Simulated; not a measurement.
The system is ZrH2.

```xyz
3
Lattice="0.0000 2.4092 2.4092 2.4092 0.0000 2.4092 2.4092 2.4092 0.0000" Properties=species:S:1:pos:R:3 pbc="T T T"
Zr    0.0000    0.0000    0.0000
H     1.2046    1.2046    1.2046
H     3.6138    3.6138    3.6138
```

The cell is a database's computed one.

Base run:

```yaml
Program: an electronic-structure code
Functional: PBE
Potentials_or_basis: all-electron LAPW, scalar-relativistic
Cutoff: 226 eV (chosen from the basis error)
Basis_error_allowed: 0.002 eV/atom
k_mesh: 10 × 10 × 10
Occupations: gaussian, width 0.1 eV
Spin: no spin polarisation
```

Its results: band gap on the k mesh none (metal or under the smearing width); pressure -0.8 GPa.

The run is repeated on the same cell with these changes: functional from PBE to RPBE; occupations from gaussian, width 0.1 eV to gaussian, width 0.02 eV. What comes out?

Band gap on the k mesh none (metal or under the smearing width); pressure 1.3 GPa.

Wall time of the runs with 3 atoms in the input: RPBE single point, 2.9 s; PBE single point, 3.3 s. They ran on 2 threads of Arm Neoverse V2. This isn't a like-for-like benchmark. The hosts were shared, so the times are rough. The program was a development build.
